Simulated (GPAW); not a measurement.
# Ti3AlN (Pm-3m) in GPAW: convergence with plane-wave cutoff (eV)

Aim: find how far plane-wave cutoff (eV) must go before the results for Ti3AlN settle, at PBEsol. This setting moves, with any that are tied to it; all else stays.

Everything below comes from runs of GPAW 26.7.0. Logs are shortened: lines on timing, memory, paths and dates and some standing lists are left out, and cuts for length are marked. The log counts tension as positive stress, the text compression.

## 1. Starting point

Symmetry: Pm-3m, No. 221, cubic system. Conventional cell: a = 4.117 Å, b = 4.117 Å, c = 4.117 Å, α = 90.00°, β = 90.00°, γ = 90.00°. Around Ti (site symmetry 4/mmm) lie 2 N at 2.06 Å. Al (site symmetry m-3m) has 12 Ti at 2.91 Å as nearest neighbours. Around N (site symmetry m-3m) lie 6 Ti at 2.06 Å.

The cell comes from a database or a generator and needn't be the stable form of this composition.

## 2. With plane-wave cutoff (eV) 300

Contents of run.py:

```python
from ase.dft.bandgap import bandgap
from ase.io import read, write
from ase.units import GPa
from gpaw import GPAW, PW, setup_paths

setup_paths.insert(0, '.')

atoms = read('POSCAR')

calc = GPAW(mode=PW(300),
            xc='PBEsol',
            kpts={'size': (5, 5, 5), 'gamma': True},
            occupations={'name': 'fermi-dirac', 'width': 0.05},
            nbands=41,
            convergence={'density': 1e-05, 'energy': 1e-05},
            maxiter=100,
            txt='gpaw.txt')
atoms.calc = calc
energy = atoms.get_potential_energy()
forces = atoms.get_forces()
stress = atoms.get_stress()
calc.write('gs.gpw')
write('result.traj', atoms)
print(f'Energy: {energy:.6f} eV')
print('Forces (eV/A):')
print(forces.round(4))
print('Stress (GPa):', (stress / GPa).round(3))
print('Fermi level:', round(calc.get_fermi_level(), 4), 'eV')
print(f'Gap: {bandgap(calc)[0]:.4f} eV, direct: {bandgap(calc, direct=True)[0]:.4f} eV')
```

Contents of POSCAR:

```
Ti3AlN
1.0
    4.1170085867      0.0000000000      0.0000000000
    0.0000000000      4.1170085867      0.0000000000
    0.0000000000      0.0000000000      4.1170085867
Ti Al N
3 1 1
Direct
    0.0000000000      0.5000000000      0.5000000000
    0.5000000000      0.5000000000      0.0000000000
    0.5000000000      0.0000000000      0.5000000000
    0.0000000000      0.0000000000      0.0000000000
    0.5000000000      0.5000000000      0.5000000000
```

Potentials or basis: PAW data sets generated in the run's folder for this functional, pw.

Command:

```
$ gpaw-setup -f PBEsol Al N Ti
$ OMP_NUM_THREADS=1 python run.py
```

Run time: 15 s. Hardware: 1 thread of Arm Neoverse V1, shared host; peak memory 0.15 GiB.

What came out:

* Free energy: -33.3313 eV
* Pressure: -28.6 GPa
* Band gap on the k mesh: none (metal or under the smearing width)

## 3. With plane-wave cutoff (eV) 350

Changes to run.py since step 2:

```diff
@@ -9,3 +9,3 @@
 
-calc = GPAW(mode=PW(300),
+calc = GPAW(mode=PW(350),
             xc='PBEsol',
```

POSCAR is that of step 2.

Potentials or basis: PAW data sets generated in the run's folder for this functional, pw.

Command:

```
$ gpaw-setup -f PBEsol Al N Ti
$ OMP_NUM_THREADS=1 python run.py
```

Wall time 16 s (1 thread of Arm Neoverse V1, shared host); peak memory 0.15 GiB.

What came out:

```
Free energy            : -35.8019 eV
Pressure               : -23.0 GPa
Band gap on the k mesh : 0.09 eV, indirect (least direct gap 0.10 eV)
```

## 4. With plane-wave cutoff (eV) 400

Changes to run.py since step 3:

```diff
@@ -9,3 +9,3 @@
 
-calc = GPAW(mode=PW(350),
+calc = GPAW(mode=PW(400),
             xc='PBEsol',
```

POSCAR is that of step 3.

Command:

```
$ gpaw-setup -f PBEsol Al N Ti
$ OMP_NUM_THREADS=1 python run.py
```

Run time: 15 s. Hardware: 1 thread of Arm Neoverse V1, shared host; peak memory 0.16 GiB.

What came out:

```
Free energy            : -37.3420 eV
Pressure               : -16.6 GPa
Band gap on the k mesh : 0.10 eV, indirect (least direct gap 0.11 eV)
```

## 5. With plane-wave cutoff (eV) 500

Changes to run.py since step 4:

```diff
@@ -9,3 +9,3 @@
 
-calc = GPAW(mode=PW(400),
+calc = GPAW(mode=PW(500),
             xc='PBEsol',
```

POSCAR is that of step 4.

Command:

```
$ gpaw-setup -f PBEsol Al N Ti
$ OMP_NUM_THREADS=1 python run.py
```

It took 24 s on 1 thread of Arm Neoverse V1, shared host; peak memory 0.18 GiB.

What came out:

- Free energy: -38.7675 eV
- Pressure: -8.5 GPa
- Band gap on the k mesh: 0.11 eV, indirect (least direct gap 0.12 eV)

## 6. With plane-wave cutoff (eV) 600

Changes to run.py since step 5:

```diff
@@ -9,3 +9,3 @@
 
-calc = GPAW(mode=PW(500),
+calc = GPAW(mode=PW(600),
             xc='PBEsol',
```

POSCAR is that of step 5.

Potentials or basis: PAW data sets generated in the run's folder for this functional, pw.

Command:

```
$ gpaw-setup -f PBEsol Al N Ti
$ OMP_NUM_THREADS=1 python run.py
```

Run time: 25 s. Hardware: 1 thread of Arm Neoverse V1, shared host; peak memory 0.19 GiB.

It converged, with:

* Free energy: -39.2549 eV
* Pressure: -5.6 GPa
* Band gap on the k mesh: 0.11 eV, indirect (least direct gap 0.12 eV)

## 7. With plane-wave cutoff (eV) 700

Changes to run.py since step 6:

```diff
@@ -9,3 +9,3 @@
 
-calc = GPAW(mode=PW(600),
+calc = GPAW(mode=PW(700),
             xc='PBEsol',
```

POSCAR is that of step 6.

Command:

```
$ gpaw-setup -f PBEsol Al N Ti
$ OMP_NUM_THREADS=1 python run.py
```

It took 33 s on 1 thread of Arm Neoverse V1, shared host; peak memory 0.21 GiB.

Results (log left out):

```yaml
Free_energy: -39.4543 eV
Pressure: -4.2 GPa
Band_gap_on_the_k_mesh: 0.11 eV, indirect (least direct gap 0.12 eV)
```

## 8. With plane-wave cutoff (eV) 800

Changes to run.py since step 7:

```diff
@@ -9,3 +9,3 @@
 
-calc = GPAW(mode=PW(700),
+calc = GPAW(mode=PW(800),
             xc='PBEsol',
```

POSCAR is that of step 7.

Command:

```
$ gpaw-setup -f PBEsol Al N Ti
$ OMP_NUM_THREADS=1 python run.py
```

Wall time 36 s (1 thread of Arm Neoverse V1, shared host); peak memory 0.22 GiB.

Results (log left out):

| Property | Result |
| --- | --- |
| Free energy | -39.5261 eV |
| Pressure | -3.4 GPa |
| Band gap on the k mesh | 0.11 eV, indirect (least direct gap 0.12 eV) |

## 9. With plane-wave cutoff (eV) 1000

Changes to run.py since step 8:

```diff
@@ -9,3 +9,3 @@
 
-calc = GPAW(mode=PW(800),
+calc = GPAW(mode=PW(1000),
             xc='PBEsol',
```

POSCAR is that of step 8.

Potentials or basis: PAW data sets generated in the run's folder for this functional, pw.

Command:

```
$ gpaw-setup -f PBEsol Al N Ti
$ OMP_NUM_THREADS=1 python run.py
```

Wall time 44 s (1 thread of Arm Neoverse V1, shared host); peak memory 0.27 GiB.

The run converged. Its results:

- Free energy: -39.5559 eV
- Pressure: -3.0 GPa
- Band gap on the k mesh: 0.11 eV, indirect (least direct gap 0.12 eV)

## 10. With plane-wave cutoff (eV) 1200

Changes to run.py since step 9:

```diff
@@ -9,3 +9,3 @@
 
-calc = GPAW(mode=PW(1000),
+calc = GPAW(mode=PW(1200),
             xc='PBEsol',
```

POSCAR is that of step 9.

Potentials or basis: PAW data sets generated in the run's folder for this functional, pw.

Command:

```
$ gpaw-setup -f PBEsol Al N Ti
$ OMP_NUM_THREADS=1 python run.py
```

gpaw.txt:

```text
__  _  _
 | _ |_)|_||  |
 |__||  | ||/\| - 26.7.0

Input parameters:
  mode=PW(ecut=1200.0),
  convergence={'density': 1e-05, 'energy': 1e-05},
  kpts=MonkhorstPack(size=(5, 5, 5), gamma=True),
  maxiter=100,
  nbands=41,
  occupations=Occupations(name='fermi-dirac', width=0.05),
  xc=XC(name='PBEsol')

Diagonalizing LCAO Hamiltonian
Converting LCAO to pw mode
    .---------.
   /|         |
  / |         |
 *  |         |
 | Ti   N     |
 |  .-Ti------.
 | /    Ti   /
 |/         /
 Al--------*

Atoms  # Å, Bohr magnetons
|   | symbol |        x |        y |        z |    initial magnetic moments |
|---|--------|----------|----------|----------|-----------------------------|
| 0 |     Ti | 0.000000 | 2.058504 | 2.058504 | ( 0.0000,  0.0000,  0.0000) |
| 1 |     Ti | 2.058504 | 2.058504 | 0.000000 | ( 0.0000,  0.0000,  0.0000) |
| 2 |     Ti | 2.058504 | 0.000000 | 2.058504 | ( 0.0000,  0.0000,  0.0000) |
| 3 |     Al | 0.000000 | 0.000000 | 0.000000 | ( 0.0000,  0.0000,  0.0000) |
| 4 |      N | 2.058504 | 2.058504 | 2.058504 | ( 0.0000,  0.0000,  0.0000) |

Unit cell  # Å
| periodic |        x |        y |        z |  lengths |    angles |
|----------|----------|----------|----------|----------|-----------|
|      yes | 4.117009 | 0.000000 | 0.000000 | 4.117009 | 90.000000 |
|      yes | 0.000000 | 4.117009 | 0.000000 | 4.117009 | 90.000000 |
|      yes | 0.000000 | 0.000000 | 4.117009 | 4.117009 | 90.000000 |

Number of symmetries: 48
Symmetry operations  # r_c * U_cc + t_c -> r_c
|    | kind |            matrix            |
|----|------|------------------------------|
|  0 |  E   |  1, 0, 0,  0, 1, 0,  0, 0, 1 |
|  1 |  σ   |  1, 0, 0,  0, 1, 0,  0, 0,-1 |
|  2 |  σ   |  1, 0, 0,  0, 0, 1,  0, 1, 0 |
|  3 |  C4  |  1, 0, 0,  0, 0, 1,  0,-1, 0 |
|  4 |  C4  |  1, 0, 0,  0, 0,-1,  0, 1, 0 |
|  5 |  σ   |  1, 0, 0,  0, 0,-1,  0,-1, 0 |
|  6 |  σ   |  1, 0, 0,  0,-1, 0,  0, 0, 1 |
|  7 |  C2  |  1, 0, 0,  0,-1, 0,  0, 0,-1 |
|  8 |  σ   |  0, 1, 0,  1, 0, 0,  0, 0, 1 |
|  9 |  C2  |  0, 1, 0,  1, 0, 0,  0, 0,-1 |
| 10 |  C3  |  0, 1, 0,  0, 0, 1,  1, 0, 0 |
| 11 |  S6  |  0, 1, 0,  0, 0, 1, -1, 0, 0 |
| 12 |  S6  |  0, 1, 0,  0, 0,-1,  1, 0, 0 |
| 13 |  C3  |  0, 1, 0,  0, 0,-1, -1, 0, 0 |
| 14 |  C4  |  0, 1, 0, -1, 0, 0,  0, 0, 1 |
| 15 |  S4  |  0, 1, 0, -1, 0, 0,  0, 0,-1 |
| 16 |  C3  |  0, 0, 1,  1, 0, 0,  0, 1, 0 |
| 17 |  S6  |  0, 0, 1,  1, 0, 0,  0,-1, 0 |
| 18 |  σ   |  0, 0, 1,  0, 1, 0,  1, 0, 0 |
| 19 |  C4  |  0, 0, 1,  0, 1, 0, -1, 0, 0 |
| 20 |  C2  |  0, 0, 1,  0,-1, 0,  1, 0, 0 |
| 21 |  S4  |  0, 0, 1,  0,-1, 0, -1, 0, 0 |
| 22 |  S6  |  0, 0, 1, -1, 0, 0,  0, 1, 0 |
| 23 |  C3  |  0, 0, 1, -1, 0, 0,  0,-1, 0 |
| 24 |  S6  |  0, 0,-1,  1, 0, 0,  0, 1, 0 |
| 25 |  C3  |  0, 0,-1,  1, 0, 0,  0,-1, 0 |
| 26 |  C4  |  0, 0,-1,  0, 1, 0,  1, 0, 0 |
| 27 |  σ   |  0, 0,-1,  0, 1, 0, -1, 0, 0 |
| 28 |  S4  |  0, 0,-1,  0,-1, 0,  1, 0, 0 |
| 29 |  C2  |  0, 0,-1,  0,-1, 0, -1, 0, 0 |
| 30 |  C3  |  0, 0,-1, -1, 0, 0,  0, 1, 0 |
| 31 |  S6  |  0, 0,-1, -1, 0, 0,  0,-1, 0 |
| 32 |  C4  |  0,-1, 0,  1, 0, 0,  0, 0, 1 |
| 33 |  S4  |  0,-1, 0,  1, 0, 0,  0, 0,-1 |
| 34 |  S6  |  0,-1, 0,  0, 0, 1,  1, 0, 0 |
| 35 |  C3  |  0,-1, 0,  0, 0, 1, -1, 0, 0 |
| 36 |  C3  |  0,-1, 0,  0, 0,-1,  1, 0, 0 |
| 37 |  S6  |  0,-1, 0,  0, 0,-1, -1, 0, 0 |
| 38 |  σ   |  0,-1, 0, -1, 0, 0,  0, 0, 1 |
| 39 |  C2  |  0,-1, 0, -1, 0, 0,  0, 0,-1 |
| 40 |  σ   | -1, 0, 0,  0, 1, 0,  0, 0, 1 |
| 41 |  C2  | -1, 0, 0,  0, 1, 0,  0, 0,-1 |
| 42 |  C2  | -1, 0, 0,  0, 0, 1,  0, 1, 0 |
| 43 |  S4  | -1, 0, 0,  0, 0, 1,  0,-1, 0 |
| 44 |  S4  | -1, 0, 0,  0, 0,-1,  0, 1, 0 |
| 45 |  C2  | -1, 0, 0,  0, 0,-1,  0,-1, 0 |
| 46 |  C2  | -1, 0, 0,  0,-1, 0,  0, 0, 1 |
| 47 |  i   | -1, 0, 0,  0,-1, 0,  0, 0,-1 |
[... 87 lines left out ...]
    |   3s |  2.000 |      -7.715 |    1.085 |
    |   3p |  1.000 |      -2.689 |    1.085 |
    |    s |        |      19.497 |    1.085 |
    |    p |        |      24.522 |    1.085 |
    |    d |        |       0.000 |    1.085 |

    Using partial waves for Al as LCAO basis

  N:
    name:    Nitrogen
    Z:       7.0
    valence: 5
    core:    2
    charge:  0.0  # [|e|]
    compensation charges:
      type: gauss
      rc: 0.18  # [Å]
      lmax: 2
    cutoffs:
      filter: 1.11  # [Å]
      core: 0.96  # [Å]
    projectors
    | kind |    occ | energy [eV] | rcut [Å] |
    |------|--------|-------------|----------|
    |   2s |  2.000 |     -18.455 |    0.603 |
    |   2p |  3.000 |      -7.035 |    0.529 |
    |    s |        |       8.756 |    0.603 |
    |    p |        |      20.177 |    0.529 |
    |    d |        |       0.000 |    0.577 |

    Using partial waves for N as LCAO basis

Reference energy: -77659.340760  # eV

eigensolver:
  PPCG
  Converge bands: occupied
  niter=2

density mixing:
  MSR1-Mixer
  Pratt-step length: 0.05
  Maximum mixing coefficient: 0.75
  Old densities: 10
  SVD Regularization: 0.005
  Good broyden scale: 1.0
  Trust region scale: 1.0
  Backstep threshold: 4.0
  History deletion threshold: 6.0
  Fourier metric: weight=20.0, sigma=0.015

occupation numbers:
  Fermi-Dirac:
    width: 0.0500  # eV

poisson solver:
  ecut: 9600.0  # eV

xc functional:
  name: PBEsol with 2 nearest neighbor stencil

convergence criteria:
[... 6 lines left out ...]
|iter     | |      energy | eigst |  dens |
|---------|-|-------------|-------|-------|
|iter:   1| |  -42.204136 | +0.35 |       |
|iter:   2| |  -41.384751 | -1.72 | -1.15 |
|iter:   3| |  -39.692517 | -0.74 | -1.19 |
|iter:   4| |  -39.534841 | -1.86 | -1.64 |
|iter:   5| |  -39.537809 | -2.88 | -1.96 |
|iter:   6| |  -39.542947 | -3.45 | -2.27 |
|iter:   7| |  -39.542691 | -4.13 | -2.93 |
|iter:   8| |  -39.542687c| -5.32 | -3.41 |
|iter:   9| |  -39.542685c| -6.86 | -4.18 |
|iter:  10| |  -39.542686c| -8.09c| -4.84 |
|iter:  11| |  -39.542686c| -9.20c| -5.64c|

Converged in 11 steps
Energy contributions relative to reference atoms: (reference = -77659.340760)

Energy contributions:
  Kinetic:          35.529605
  Coulomb:         -34.323184
  Zero:              0.100848
  External:          0.000000
  Xc:              -40.833521
  Entropy:          -0.032870
  Spinorbit:         0.000000
  ----------------------------
  Free energy:     -39.559121
  Extrapolated:    -39.542686

dipole moment: (-20.179362, -20.179362, -20.179362)  # |e|*Ang

Fermi level: 9.132
Eigenvalues  # (at kpt = [0.000, 0.000, 0.000])
| band index |      eig [eV] | occ [0-2] |
|------------|---------------|-----------|
|          0 |       -47.638 |     2.000 |
|        ... |               |           |
|         14 |         5.357 |     2.000 |
|         15 |         5.357 |     2.000 |
|         16 |         5.357 |     2.000 |
|         17 |         7.092 |     2.000 |
|         18 |         7.092 |     2.000 |
|         19 |         7.364 |     2.000 |
[... 8 lines left out ...]
|         28 |        11.234 |     0.000 |
|         29 |        11.234 |     0.000 |
|        ... |               |           |
|         40 |        21.585 |     0.000 |

Gap: 0.107 eV
Transition (v -> c):
  (s=0, k=8, n=21, [0.40, 0.40, 0.20]) -> (s=0, k=7, n=22, [0.40, 0.40, 0.00])
Direct/indirect transitions are different
Direct gap: 0.124 eV
Transition at: (s=0, k=7, n=21, [0.40, 0.40, 0.00])

Forces  # eV/Ang
|       x |       y |       z |
|---------|---------|---------|
| 0.00000 | 0.00000 | 0.00000 |  # Ti   0
| 0.00000 | 0.00000 | 0.00000 |  # Ti   1
| 0.00000 | 0.00000 | 0.00000 |  # Ti   2
| 0.00000 | 0.00000 | 0.00000 |  # Al   3
| 0.00000 | 0.00000 | 0.00000 |  # N    4

Stress tensor  # eV/Ang^3
|        x |        y |        z |
|----------|----------|----------|
| 0.018198 | 0.000000 | 0.000000 |
| 0.000000 | 0.018198 | 0.000000 |
| 0.000000 | 0.000000 | 0.018198 |

# Writing to gs.gpw (mode='')
```

stdout:

```text
Energy: -39.542686 eV
Forces (eV/A):
[[0. 0. 0.]
 [0. 0. 0.]
 [0. 0. 0.]
 [0. 0. 0.]
 [0. 0. 0.]]
Stress (GPa): [2.916 2.916 2.916 0.    0.    0.   ]
Fermi level: 9.1316 eV
Gap: 0.1073 eV, direct: 0.1238 eV
```

Wall time 69 s (1 thread of Arm Neoverse V1, shared host); peak memory 0.31 GiB.

Results:

| Property | Result |
| --- | --- |
| Free energy | -39.5591 eV |
| Pressure | -2.9 GPa |
| Band gap on the k mesh | 0.11 eV, indirect (least direct gap 0.12 eV) |

## 11. Summary

| plane-wave cutoff (eV) | energy less the tightest run, at zero smearing (meV/atom) | pressure (GPa) | gap on the mesh (eV) | SCF cycles | CPU time (s) | peak memory (GiB) |
| --- | --- | --- | --- | --- | --- | --- |
| 300 | 1245.58 | -28.57 | 0.000 | 11 | 15 | 0.15 |
| 350 | 751.48 | -22.99 | 0.092 | 11 | 16 | 0.15 |
| 400 | 443.45 | -16.59 | 0.098 | 11 | 15 | 0.16 |
| 500 | 158.32 | -8.52 | 0.106 | 11 | 24 | 0.18 |
| 600 | 60.85 | -5.65 | 0.107 | 11 | 25 | 0.19 |
| 700 | 20.96 | -4.16 | 0.107 | 11 | 33 | 0.21 |
| 800 | 6.60 | -3.39 | 0.107 | 11 | 36 | 0.22 |
| 1000 | 0.64 | -2.95 | 0.107 | 11 | 44 | 0.27 |
| 1200 | 0.00 | -2.92 | 0.107 | 11 | 69 | 0.31 |

Against the tightest run, the energy stays within 1 meV/atom from 1000 on; the pressure stays within 0.1 GPa from 1000 on; the gap on the mesh stays within 0.01 eV from 400 on. The tightest run that finished is the yardstick and may itself not be fully converged.

Caveats: an odd mesh through Γ misses points on the zone boundary, where band edges often lie.
